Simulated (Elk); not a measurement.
**HoAg: computed DOS**

```
Ho Ag
1.0
     3.59121    0.00000    0.00000
     0.00000    3.59121    0.00000
     0.00000    0.00000    3.59121
Ho Ag
1 1
Cartesian
  1.7956 1.7956 1.7956
  0.0000 0.0000 0.0000
```

The conventional cell has a = 3.591 Å, b = 3.591 Å, c = 3.591 Å, α = 90.00°, β = 90.00°, γ = 90.00°. Ho (atom 1) is surrounded by 8 Ag at 3.11 Å. Ag (atom 2) has 8 Ho at 3.11 Å as nearest neighbours.

The cell is the one relaxed in the Materials Project (mp-2778), not relaxed further here; entries there can be hypothetical.

Semilocal functionals without a Hubbard term describe localised f shells poorly; where the shell is localised, the real material differs.

Runs of this kind can end on a higher state of the open shell or of the magnetic order, so this needn't be the ground state of the method.

No spin–orbit coupling, which matters for the heavy atoms here.

Computed with DFT, PBE, all-electron APW+lo, Dirac cores, scalar-relativistic bands in Elk 11.2.3 with local patches.

Settings: a Γ-centred 8×8×8 k mesh, Fermi–Dirac smearing of 0.0272 eV, R·Kmax = 8 on the mean sphere radius, lmax = 10, spin-polarised from start moments Ho1 up, ending with a cell moment of 3.62 μB; no run of a second program bears this one out, and levels, gaps and moments can depend on Elk's basis and start.

States per eV and cell, averaged over 0.4 eV, from -6.3 to 5.9 eV, with energies (bin centres) from the Fermi level; empty bins are left out. The partial columns, the largest 3 alone, are parts inside the muffin-tin spheres by angular momentum, or the part between the spheres (interstitial), summed over atoms of an element and both spins.

| E (eV) | spin-up | spin-down | Ho f | Ag d | interstitial |
| --- | --- | --- | --- | --- | --- |
| -6.2 | 0.04 | 0.02 | 0.00 | 0.00 | 0.03 |
| -5.8 | 0.14 | 0.08 | 0.00 | 0.06 | 0.09 |
| -5.4 | 2.30 | 1.87 | 0.02 | 3.19 | 0.65 |
| -5.0 | 5.93 | 5.99 | 0.05 | 10.13 | 1.25 |
| -4.7 | 4.14 | 4.41 | 0.04 | 7.62 | 0.66 |
| -4.3 | 0.93 | 1.02 | 0.01 | 1.59 | 0.21 |
| -3.9 | 0.26 | 0.23 | 0.02 | 0.15 | 0.17 |
| -3.5 | 0.36 | 0.24 | 0.08 | 0.09 | 0.22 |
| -3.1 | 2.94 | 0.29 | 2.60 | 0.09 | 0.28 |
| -2.7 | 5.36 | 0.39 | 4.90 | 0.13 | 0.36 |
| -2.3 | 2.61 | 0.53 | 2.07 | 0.15 | 0.43 |
| -2.0 | 6.91 | 0.43 | 6.49 | 0.12 | 0.35 |
| -1.6 | 1.91 | 0.21 | 1.72 | 0.04 | 0.18 |
| -1.2 | 0.25 | 0.23 | 0.11 | 0.03 | 0.18 |
| -0.8 | 0.45 | 1.42 | 1.07 | 0.05 | 0.38 |
| -0.4 | 0.76 | 4.67 | 3.98 | 0.09 | 0.70 |
| 0.0 | 0.71 | 5.35 | 4.56 | 0.11 | 0.71 |
| 0.4 | 0.49 | 1.25 | 0.76 | 0.07 | 0.44 |
| 0.7 | 0.76 | 3.14 | 2.59 | 0.11 | 0.59 |
| 1.1 | 1.28 | 4.87 | 4.13 | 0.14 | 0.84 |
| 1.5 | 0.42 | 1.90 | 0.66 | 0.10 | 0.67 |
| 1.9 | 0.58 | 0.41 | 0.05 | 0.05 | 0.36 |
| 2.3 | 0.99 | 0.54 | 0.03 | 0.07 | 0.54 |
| 2.7 | 0.76 | 0.99 | 0.04 | 0.07 | 0.60 |
| 3.1 | 0.97 | 0.75 | 0.03 | 0.07 | 0.56 |
| 3.4 | 0.79 | 0.98 | 0.04 | 0.08 | 0.57 |
| 3.8 | 0.59 | 0.82 | 0.03 | 0.07 | 0.44 |
| 4.2 | 0.98 | 0.53 | 0.02 | 0.11 | 0.44 |
| 4.6 | 1.20 | 0.85 | 0.03 | 0.15 | 0.56 |
| 5.0 | 0.62 | 1.22 | 0.03 | 0.13 | 0.49 |
| 5.4 | 0.23 | 0.68 | 0.01 | 0.05 | 0.22 |
| 5.8 | 0.20 | 0.34 | 0.01 | 0.03 | 0.14 |

Which of the resolved shells contributes most within 0.3 eV of the Fermi level?

Ho f, with 72 % of all states there; Ho d follows with 6 %.

Where is the centre of the filled Ho f states between -15 eV and the top of the filled states?

-1.76 eV from the Fermi level.

The Elk run behind this (2 atoms in its input) took 3.1 min on one thread (processor not recorded).
